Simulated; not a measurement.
The system is SnSb (Stistaite).

```
CELL_PARAMETERS angstrom
2.15341 1.24327 3.57375
-2.15341 1.24327 3.57375
0.00000 -2.48655 3.57375
ATOMIC_POSITIONS crystal
Sb 0.50000 0.50000 0.50000
Sn 0.00000 0.00000 0.00000
```

Base run:

```yaml
Program: an electronic-structure code
Functional: r2SCAN
Potentials_or_basis: all-electron LAPW, scalar-relativistic
Cutoff: 203 eV (chosen from the basis error)
Basis_error_allowed: 0.001 eV/atom
k_mesh: 8 × 8 × 8
Occupations: fermi-dirac, width 0.05 eV
Spin: no spin polarisation
```

Its results: pressure 0.4 GPa.

Question: The run is repeated on the same cell with these changes: functional from r2SCAN to PBE; occupations from fermi-dirac, width 0.05 eV to gaussian, width 0.012 eV. What comes out?

Answer: Pressure 1.7 GPa.

Of two timed runs behind this (inputs of 2 atoms), the shorter needed 8.7 s of wall time and the longer 13 s, on one thread of AMD EPYC 9R14 (Zen 4). The hosts were shared, and the program was a development build.
